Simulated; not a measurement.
## Which way does Rb2O + Li2S ⇌ Rb2S + Li2O run?

Plane-wave DFT with scalar-relativistic PAW potentials, cutoff 420 eV, Γ-centred meshes chosen by cell and gap, Gaussian smearing with energies taken to zero width. Every cell was relaxed (cell and atoms) in a run of its own, within the symmetry of its start. Functional: PBEsol.

Total energies hold large constants for each element; a whole number of eV per atom of each element is taken off below, which cancels in a balanced reaction.

| compound | lowest structure computed | structures tried | V (Å³/atom) | gap on mesh (eV) | E (eV per formula unit, common shift removed) |
| --- | --- | --- | --- | --- | --- |
| Rb2O | Fm-3m | 2 | 24.98 | 1.48 | -3.1672 |
| Li2S | Fm-3m | 1 | 15.07 | 3.20 | -3.9613 |
| Rb2S | Fm-3m | 1 | 37.65 | 2.00 | -2.9720 |
| Li2O | Fm-3m | 1 | 8.01 | 4.88 | -5.8808 |

Work out the reaction energy at 0 K.

ΔE = E(Rb2S) + E(Li2O) − E(Rb2O) − E(Li2S) = -1.724 eV, or -166 kJ per mole of reaction (-287 meV/atom). The right side is lower: Rb takes S and Li takes O. Pauling's electronegativities (Rb 0.82, Li 0.98; O 3.44, S 2.58) would pair Rb with O, the most ionic bond; the result goes the other way, so matching of sizes, lattice energies or covalent bonding outweigh it. The smaller cation ends with the smaller anion, the pairing that gives the greater sum of ionic lattice energies, which go as 1/(r₊ + r₋). All four are computed as solids; where they are solids at ordinary conditions entropy changes little. A lower structure that wasn't tried would shift the value, and mixed crystals may lie lower than either side.

Time and hardware: 4 timed runs behind this (PBEsol cell relaxation; inputs of 3 atoms) took 1.2 to 11 s of wall time each, on 1 to 4 threads of Arm Neoverse V1 or Arm Neoverse V2 (where recorded). Some hosts were shared, so the times are rough. The program was a development build.
